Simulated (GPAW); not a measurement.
B2W in GPAW: the effect of target pressure

B2W:

```
W B
1.0
     3.02000    0.00000    0.00000
    -1.51000    2.61540    0.00000
     0.00000    0.00000    3.05000
W B
1 2
Cartesian
  0.0000 0.0000 0.0000
  1.5100 0.8718 1.5250
  0.0000 1.7436 1.5250
```

Alike in all runs:

```yaml
Program: GPAW 26.7.0
Task: relaxation of cell and atoms
Functional: PBEsol
Potentials_or_basis: PAW data sets generated in the run's folder for this functional
Cutoff: 800 eV
Basis: pw
k_mesh: 7 × 7 × 6
Occupations: fermi-dirac, width 0.05 eV
Spin: no spin polarisation
```

Each run relaxes the cell or the atoms first.

```tsv
target pressure	target pressure	relaxed volume (Å³/atom)
0 GPa	-	8.65
2 GPa	2 GPa	8.60
5 GPa	5 GPa	8.52
10 GPa	10 GPa	8.41
20 GPa	20 GPa	8.20
30 GPa	30 GPa	?
```

Problem. What does the run with target pressure 30 GPa give?

Solution. Relaxed volume 8.01 Å³/atom.

Worked out: In Murnaghan's law V^(-B') rises as a straight line in P. The other rows fit best with B' = 5.4, V0 = 8.65 Å³/atom and B0 = 323 GPa, which gives 8.02 Å³/atom at 30 GPa, against the run's 8.01.

Caveats: the real-space grid changes only in steps as the cell moves.

Time and hardware: 6 timed runs behind this (PBEsol cell relaxation; inputs of 3 atoms) took 64 s to 1.7 min of wall time each (median 89 s), on one thread of Arm Neoverse V2. The hosts were shared with other jobs.
